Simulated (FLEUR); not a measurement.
# CuO (Tenorite) (C2/c) in FLEUR: further runs

One crystal, CuO (Tenorite), is run at these levels: LDA; tasks: band structure, equation of state.

Program: FLEUR MaX-R8.1 (later development tree). These are calculated values, not measurements. Logs are shortened: lines on timing, memory, paths and dates and some standing lists are left out, and cuts for length are marked.

## 1. Starting point

The structure is monoclinic, space group C2/c (No. 15). Conventional cell: a = 4.684 Å, b = 3.423 Å, c = 5.129 Å, α = 90.00°, β = 99.54°, γ = 90.00°. Around Cu (site symmetry -1) lie 4 O at 1.95 to 1.96 Å. O (site symmetry 2) has 4 Cu at 1.95 to 1.96 Å as nearest neighbours.

## 2. Band structure, LDA

Contents of inp.xml:

```xml
<?xml version="1.0" encoding="UTF-8" standalone="no"?>
<fleurInput fleurInputVersion="0.39">
   <comment>
      CuO                                                                                                 
   </comment>
   <calculationSetup>
      <cutoffs Kmax="5.08" Gmax="15.7" GmaxXC="15.7" numbands="0"/>
      <scfLoop itmax="60" minDistance="0.00001" maxIterBroyd="15" imix="Anderson" alpha="0.05" precondParam="0.0" spinf="2.0" sdNocoIR="T"/>
      <coreElectrons ctail="T" frcor="F" kcrel="0" coretail_lmax="0"/>
      <xcFunctional name="vwn" relativisticCorrections="F"/>
      <magnetism jspins="1"/>
      <soc l_soc="F" theta="0.0" phi="0.0" spav="F"/>
      <expertModes spex="0" secvar="F"/>
      <geometryOptimization l_f="F" forcealpha="1.0" forcemix="BFGS" epsdisp="0.00001" epsforce="0.00001"/>
      <ldaU l_linMix="F" mixParam="0.05" spinf="1.0"/>
   </calculationSetup>
   <cell>
      <bzIntegration valenceElectrons="50.0" mode="hist" fermiSmearingEnergy="0.00183747">
         <kPointListSelection listName="default-1"/>
         <!-- k-points included here -->
         <xi:include xmlns:xi="http://www.w3.org/2001/XInclude" href="kpts.xml"> </xi:include>
      </bzIntegration>
      <!-- symmetry operations included here -->
[... 33 lines left out ...]
         </electronConfig>
         <energyParameters s="2" p="2" d="3" f="4"/>
         <lo type="SCLO" l="0" n="2" eDeriv="2"/>
         <lo type="SCLO" l="1" n="2" eDeriv="2"/>
         <lo type="SCLO" l="2" n="3" eDeriv="2"/>
      </species>
   </atomSpecies>
   <atomGroups>
      <atomGroup species="Copper (Cu)">
         <relPos label="                   1">1.000/2.000 .0000000000 1.000/2.000</relPos>
         <relPos label="                   2">.0000000000 1.000/2.000 .0000000000</relPos>
         <force calculate="T" relaxXYZ="TTT"/>
      </atomGroup>
      <atomGroup species="Oxygen (O)">
         <relPos label="                   3">.4184000000 -.4184000000 -1.000/4.000</relPos>
         <relPos label="                   4">-.4184000000 .4184000000 1.000/4.000</relPos>
         <force calculate="T" relaxXYZ="TTT"/>
      </atomGroup>
   </atomGroups>
   <output dos="F" band="F" slice="F">
      <checks vchk="F" cdinf="F"/>
      <bandDOS minEnergy="-.5*Htr" maxEnergy="0.5*Htr" sigma="0.015" storeEVData="T"/>
      <vacuumDOS vacdos="F" integ="F" star="F" nstars="0" locx1="0.0" locy1="0.0" locx2="0.0" locy2="0.0" nstm="0" tworkf="0.0"/>
      <unfoldingBand unfoldBand="F" supercellX="1" supercellY="1" supercellZ="1"/>
      <plotting iplot="0" polar="F">
         <plot TwoD="T" vec1="  1.0  0.0  0.0" vec2="  0.0  1.0  0.0" vec3="  0.0  0.0  1.0" zero="  0.0  0.0  0.0" file="plot"/>
      </plotting>
      <chargeDensitySlicing numkpt="0" minEigenval="0.0" maxEigenval="0.0" nnne="0" pallst="F"/>
      <specialOutput eonly="F"/>
      <moessbauerParams electricFieldGradient="T" isomerShift="T" coreHyperfine="T" valenceHyperfine="T"/>
      <magneticCircularDichroism mcd="F" energyLo="-10.0" energyUp="0.0"/>
   </output>
  <!-- We include the file relax.xml here to enable relaxations (see documentation) -->
  <xi:include xmlns:xi="http://www.w3.org/2001/XInclude" href="relax.xml"> <xi:fallback/> </xi:include>
</fleurInput>
```

Contents of crystal.txt:

```
CuO
&input cartesian=F /
2.3418500000  -1.7113000000  0.0000000000
2.3418500000  1.7113000000  0.0000000000
-0.8500274268  0.0000000000  5.0578693947
1.8897261246
1.0 1.0 1.0

4
29 0.5000000000  0.0000000000  0.5000000000
29 0.0000000000  0.5000000000  0.0000000000
8 0.4184000000  0.5816000000  0.7500000000
8 0.5816000000  0.4184000000  0.2500000000

&kpt div1=10 div2=10 div3=5 gamma=T /
```

Contents of inp.xml (bands):

```
<?xml version="1.0" encoding="UTF-8" standalone="no"?>
<fleurInput fleurInputVersion="0.39">
   <comment>
      CuO                                                                                                 
   </comment>
   <calculationSetup>
      <cutoffs Kmax="5.08" Gmax="15.7" GmaxXC="15.7" numbands="0"/>
      <scfLoop itmax="60" minDistance="0.00001" maxIterBroyd="15" imix="Anderson" alpha="0.05" precondParam="0.0" spinf="2.0" sdNocoIR="T"/>
      <coreElectrons ctail="T" frcor="F" kcrel="0" coretail_lmax="0"/>
      <xcFunctional name="vwn" relativisticCorrections="F"/>
      <magnetism jspins="1"/>
      <soc l_soc="F" theta="0.0" phi="0.0" spav="F"/>
      <expertModes spex="0" secvar="F"/>
      <geometryOptimization l_f="F" forcealpha="1.0" forcemix="BFGS" epsdisp="0.00001" epsforce="0.00001"/>
      <ldaU l_linMix="F" mixParam="0.05" spinf="1.0"/>
   </calculationSetup>
   <cell>
      <bzIntegration valenceElectrons="50.0" mode="hist" fermiSmearingEnergy="0.00183747">
         <kPointListSelection listName="path-1"/>
         <!-- k-points included here -->
         <xi:include xmlns:xi="http://www.w3.org/2001/XInclude" href="kpts.xml"> </xi:include>
      </bzIntegration>
      <!-- symmetry operations included here -->
      <xi:include xmlns:xi="http://www.w3.org/2001/XInclude" href="sym.xml"> </xi:include>
[... 32 lines left out ...]
         </electronConfig>
         <energyParameters s="2" p="2" d="3" f="4"/>
         <lo type="SCLO" l="0" n="2" eDeriv="2"/>
         <lo type="SCLO" l="1" n="2" eDeriv="2"/>
         <lo type="SCLO" l="2" n="3" eDeriv="2"/>
      </species>
   </atomSpecies>
   <atomGroups>
      <atomGroup species="Copper (Cu)">
         <relPos label="                   1">1.000/2.000 .0000000000 1.000/2.000</relPos>
         <relPos label="                   2">.0000000000 1.000/2.000 .0000000000</relPos>
         <force calculate="T" relaxXYZ="TTT"/>
      </atomGroup>
      <atomGroup species="Oxygen (O)">
         <relPos label="                   3">.4184000000 -.4184000000 -1.000/4.000</relPos>
         <relPos label="                   4">-.4184000000 .4184000000 1.000/4.000</relPos>
         <force calculate="T" relaxXYZ="TTT"/>
      </atomGroup>
   </atomGroups>
   <output dos="F" band="T" slice="F">
      <checks vchk="F" cdinf="F"/>
      <bandDOS minEnergy="-.5*Htr" maxEnergy="0.5*Htr" sigma="0.015" storeEVData="T"/>
      <vacuumDOS vacdos="F" integ="F" star="F" nstars="0" locx1="0.0" locy1="0.0" locx2="0.0" locy2="0.0" nstm="0" tworkf="0.0"/>
      <unfoldingBand unfoldBand="F" supercellX="1" supercellY="1" supercellZ="1"/>
      <plotting iplot="0" polar="F">
         <plot TwoD="T" vec1="  1.0  0.0  0.0" vec2="  0.0  1.0  0.0" vec3="  0.0  0.0  1.0" zero="  0.0  0.0  0.0" file="plot"/>
      </plotting>
      <chargeDensitySlicing numkpt="0" minEigenval="0.0" maxEigenval="0.0" nnne="0" pallst="F"/>
      <specialOutput eonly="F"/>
      <moessbauerParams electricFieldGradient="T" isomerShift="T" coreHyperfine="T" valenceHyperfine="T"/>
      <magneticCircularDichroism mcd="F" energyLo="-10.0" energyUp="0.0"/>
   </output>
  <!-- We include the file relax.xml here to enable relaxations (see documentation) -->
  <xi:include xmlns:xi="http://www.w3.org/2001/XInclude" href="relax.xml"> <xi:fallback/> </xi:include>
</fleurInput>
```

Potentials or basis: all-electron, FLAPW.

Run with:

```console
$ inpgen -f crystal.txt -profile fastHighL
$ # inp.xml edited to the form shown
$ fleur_MPI
$ fleur_MPI   # second run, on inp.xml (bands)
```

What it wrote:

```text
Welcome to FLEUR        (www.flapw.de)
      MaX-Release 8.1          (www.max-centre.eu)

 ========== k-point set info ==========
 Selected k-point list: default-1
 k-point list type: mesh
 10 x 10 x 5
 Number of k points: 141

 ------------Calculation Setup---------------------------
 Number of MPI-tasks      :            1
 Number of PE/node        :            1
 Number of OMP-threads    :            1
 Most efficient MPI parallelization for:
           1           3          47         141
 Additional eigenvalue parallelization possible
 Number of basis functions:          760
 Approximate size of matrices (H+S) per k-point:         0.009 GB
 --------------------------------------------------------
 Iteration:     1   Distance:      49.11774813 me/bohr^3
 Iteration:     2   Distance:      37.36910434 me/bohr^3
 Iteration:     3   Distance:      15.54550938 me/bohr^3
 Iteration:     4   Distance:      12.36210659 me/bohr^3
 Iteration:     5   Distance:       5.75218584 me/bohr^3
 Iteration:     6   Distance:       2.86650998 me/bohr^3
 Iteration:     7   Distance:       1.06892290 me/bohr^3
 Iteration:     8   Distance:       0.10544120 me/bohr^3
 Iteration:     9   Distance:       0.08586195 me/bohr^3
 Iteration:    10   Distance:       0.00798556 me/bohr^3
 Iteration:    11   Distance:       0.00663530 me/bohr^3
 Iteration:    12   Distance:       0.00129051 me/bohr^3
 Iteration:    13   Distance:       0.00092627 me/bohr^3
 Iteration:    14   Distance:       0.00010725 me/bohr^3
 Iteration:    15   Distance:       0.00001087 me/bohr^3
 Iteration:    16   Distance:       0.00000983 me/bohr^3

 ********************************************************************
 Run finished successfully
 Stop message:
   all done
 ********************************************************************
```

output (bands):

```text
Welcome to FLEUR        (www.flapw.de)
      MaX-Release 8.1          (www.max-centre.eu)

 ========== k-point set info ==========
 Selected k-point list: path-1
 k-point list type: path
 Number of k points: 60

 ------------Calculation Setup---------------------------
 Number of MPI-tasks      :            1
 Number of PE/node        :            1
 Number of OMP-threads    :            1
 Most efficient MPI parallelization for:
           1           2           3           4           5           6          10          12          15          20          30          60
 Additional eigenvalue parallelization possible
 Number of basis functions:          761
 Approximate size of matrices (H+S) per k-point:         0.009 GB
 --------------------------------------------------------
 Fermi energy correction for metals:
 Fermi energy in bands.* files may not be consistent with last density.
 Please correct it manually (e.g. in band.gnu file).

 Note: Band structure data (together with different weights) is also stored in the banddos.hdf file.
       A convenient way of extracting and plotting the data from that file is by making use of the

 ********************************************************************
 Run finished successfully
 Stop message:
   Charge density postprocessing done.
 ********************************************************************
```

out.xml (last iteration):

```text
<iteration numberForCurrentRun="   16" overallNumber="   16">
         <energyParameters units="Htr">
            <atomicEP atomType="1" spin="1" branch="4s" branchLowest="-3.83" branchHighest="2.62" value="0.0355174459"/>
            <atomicEP atomType="1" spin="1" branch="4p" branchLowest="-2.26" branchHighest="3.36" value="0.1753714524"/>
            <atomicEP atomType="1" spin="1" branch="3d" branchLowest="-9.99" branchHighest="0.34" value="0.1472651820"/>
            <atomicEP atomType="1" spin="1" branch="4f" branchLowest="-9.99" branchHighest="4.72" value="0.4954099129"/>
            <loAtomicEP atomType="1" spin="1" branch="3s" branchLowest="-38.62" branchHighest="-3.83" value="-3.8440714900"/>
            <loAtomicEP atomType="1" spin="1" branch="3p" branchLowest="-33.32" branchHighest="-2.26" value="-2.2953698621"/>
            <loAtomicEP atomType="1" spin="1" branch="3p" branchLowest="-33.32" branchHighest="-2.26" value="-2.2953698621"/>
            <loAtomicEP atomType="1" spin="1" branch="3d" branchLowest="-9.99" branchHighest="0.34" value="0.1442693837"/>
            <loAtomicEP atomType="1" spin="1" branch="4f" branchLowest="-9.99" branchHighest="4.72" value="0.4954129179"/>
            <atomicEP atomType="2" spin="1" branch="2s" branchLowest="-18.21" branchHighest="0.63" value="-0.4594984531"/>
            <atomicEP atomType="2" spin="1" branch="2p" branchLowest="-9.99" branchHighest="1.03" value="-0.0066735919"/>
            <atomicEP atomType="2" spin="1" branch="3d" branchLowest="-9.99" branchHighest="5.47" value="0.2899241736"/>
            <atomicEP atomType="2" spin="1" branch="4f" branchLowest="-9.99" branchHighest="9.52" value="0.4501781497"/>
            <loAtomicEP atomType="2" spin="1" branch="2s" branchLowest="-18.21" branchHighest="0.63" value="-0.4594984531"/>
            <loAtomicEP atomType="2" spin="1" branch="2p" branchLowest="-9.99" branchHighest="1.03" value="-0.0068733763"/>
            <loAtomicEP atomType="2" spin="1" branch="3d" branchLowest="-9.99" branchHighest="5.47" value="0.2899253480"/>
         </energyParameters>
         <eigenvalues>
            <eigenvaluesAt spin="1" ikpt="1" k_x="0.00000000" k_y="0.00000000" k_z="0.00000000">
                      -3.8440740196       -3.8440478375       -2.2996868760       -2.2996788426       -2.2984630376
                      -2.2981355014       -2.2838612083       -2.2838421390       -0.4615354304       -0.4100924896
                      -0.0415893555        0.0552143190        0.0702753043        0.1391706833        0.1475494244
                       0.1477644794        0.1480829900        0.1525533594        0.1632247751        0.1657969512
                       0.1742006039        0.1807311536        0.1827911670        0.2018231954        0.2701532518
                       0.2967975442        0.3243736718        0.4795660165        0.5572438702        0.7452838979
                       0.8333389418        0.8574661311        0.8719901071        0.8793790369        0.9184796229
                       0.9397047789        1.0122739133        1.0430618545        1.0455049678
            </eigenvaluesAt>
            <eigenvaluesAt spin="1" ikpt="2" k_x="0.00000000" k_y="0.00000000" k_z="0.20000000">
                      -3.8440715004       -3.8440504128       -2.2996858062       -2.2996794087       -2.2984326097
                      -2.2981669657       -2.2838601975       -2.2838443364       -0.4574275798       -0.4160751688
                      -0.0272657088        0.0581979553        0.0713367114        0.1174521009        0.1272349734
                       0.1297197455        0.1530797472        0.1598460452        0.1696243727        0.1706102496
[... 44 lines left out ...]
            <state n="1" l="0" j="0.5" energy="-18.2135720113" weight="1.0000000000"/>
         </coreStates>
         <allElectronCharges>
            <spinDependentCharge spin="1" total="74.0000000" interstitial="6.3168572" mtSpheres="67.6831428"/>
            <totalCharge value="73.9999999993"/>
         </allElectronCharges>
         <moessbauerParams unitsHFF="kG" unitsIS="e/bohr^3" unitsEFG="Htr/bohr^2">
            <coreIsomerShift atomType="1" isTotal="21894.45564">
               <shell n="1" l="0" isomerShift="19939.47152"/>
               <shell n="2" l="0" isomerShift="1941.31834"/>
               <shell n="2" l="1" isomerShift="13.66578"/>
            </coreIsomerShift>
            <coreIsomerShift atomType="2" isTotal="300.50847">
               <shell n="1" l="0" isomerShift="300.50847"/>
            </coreIsomerShift>
            <isomerShift atomType="1" nucleusRadius="0.0000943" averageDensity="22189.14556"/>
            <isomerShift atomType="2" nucleusRadius="0.0000595" averageDensity="315.94515"/>
            <electricFieldGradient atomType="1" VXX="0.07493" VYY="0.09336" VZZ="-0.16829" asymParam="0.10948">
            </electricFieldGradient>
            <electricFieldGradient atomType="2" VXX="-0.04607" VYY="-0.25105" VZZ="0.29712" asymParam="0.68986">
            </electricFieldGradient>
         </moessbauerParams>
         <totalEnergy                                    value="    -3454.5528804715" units="Htr">
            <sumOfEigenvalues                            value="    -1964.4584060177">
               <coreElectrons value="-1924.0040852572"/>
               <valenceElectrons value="-40.4543207605"/>
            </sumOfEigenvalues>
            <densityCoulombPotentialIntegral value="-5280.1207510742"/>
            <densityEffectivePotentialIntegral value="-5473.5264104720"/>
            <chargeDenXCDenIntegral value="-146.1469517029"/>
            <FockExchangeEnergyValence value="0.0000000000"/>
            <FockExchangeEnergyCore value="0.0000000000"/>
            <atomTypeDependentContributions atomType="1">
               <electronNucleiInteractionDifferentMTs value="3963.1144305401"/>
               <MadelungTerm value="-32.5620850025"/>
            </atomTypeDependentContributions>
            <atomTypeDependentContributions atomType="2">
               <electronNucleiInteractionDifferentMTs value="173.2395832853"/>
               <MadelungTerm value="-8.4974588578"/>
            </atomTypeDependentContributions>
            <tkbTimesEntropy value="0.0007078773"/>
            <freeEnergy value="-3454.5535883487"/>
            <extrapolationTo0K value="-3454.5532344101"/>
         </totalEnergy>
         <densityConvergence units="me/bohr^3">
            <chargeDensity spin="1" distance="0.0000098253"/>
         </densityConvergence>
      </iteration>
```

Wall time 15 min (1 thread of Intel Xeon at 2.50GHz (Skylake/Cascade Lake), shared host); peak memory 0.11 GiB.

Results:

```
Free energy                                           : -94003.1920 eV
Band gap along the path                               : none (metal or under the smearing width)
Valence electrons inside the program's atomic spheres : Cu 17.14; O 4.70 (radii Cu 1.93, O 1.48 bohr)
```

Levels at the corners of the path, in eV from the Fermi level:
```csv
point,band 21,band 22,band 23,band 24,band 25,band 26,band 27,band 28,band 29,band 30
Γ,-2.39,-2.21,-2.16,-1.64,0.22,0.95,1.70,5.92,8.03,13.15
Y,-2.13,-2.12,-1.67,-1.20,-0.65,1.07,3.21,6.90,8.36,9.86
F,-1.89,-1.83,-1.33,-1.32,-0.66,0.18,4.11,6.01,8.53,9.35
L,-1.64,-1.64,-1.29,-1.29,-0.43,-0.43,5.08,5.08,8.84,8.84
I,-1.79,-1.79,-1.48,-1.48,-0.29,-0.29,5.72,5.72,8.93,8.93
I1,-1.79,-1.79,-1.48,-1.48,-0.29,-0.29,5.72,5.72,8.93,8.93
Z,-2.21,-2.21,-1.50,-1.50,0.24,0.24,3.89,3.89,11.52,11.52
F1,-1.89,-1.83,-1.33,-1.32,-0.66,0.18,4.11,6.01,8.53,9.35
Y,-2.13,-2.12,-1.67,-1.20,-0.65,1.07,3.21,6.90,8.36,9.86
X1,-2.07,-1.99,-1.39,-1.34,-1.30,0.89,4.75,7.04,7.50,9.72
X,-2.07,-1.99,-1.39,-1.34,-1.30,0.89,4.75,7.04,7.50,9.72
Γ,-2.39,-2.21,-2.16,-1.64,0.22,0.95,1.70,5.92,8.03,13.15
N,-2.02,-1.58,-1.50,-1.40,0.00,0.25,4.70,6.18,6.85,10.95
M,-2.18,-2.13,-1.73,-1.59,-0.08,0.75,4.99,6.40,7.91,8.43
Γ,-2.39,-2.21,-2.16,-1.64,0.22,0.95,1.70,5.92,8.03,13.15
```

Core levels (eV from the Fermi level):
```tsv
atom	levels
1 Cu	1s1/2 -8828.8, 2s1/2 -1057.9, 2p1/2 -927.7, 2p3/2 -907.2
2 Cu	1s1/2 -8828.8, 2s1/2 -1057.9, 2p1/2 -927.7, 2p3/2 -907.2
3 O	1s1/2 -502.7
4 O	1s1/2 -502.7
```

Caveat: the run has no spin polarisation; semilocal functionals often make such compounds metallic where correlation or magnetic order opens a gap, which also shifts bond lengths.

(Continued in part 2 of 2.)
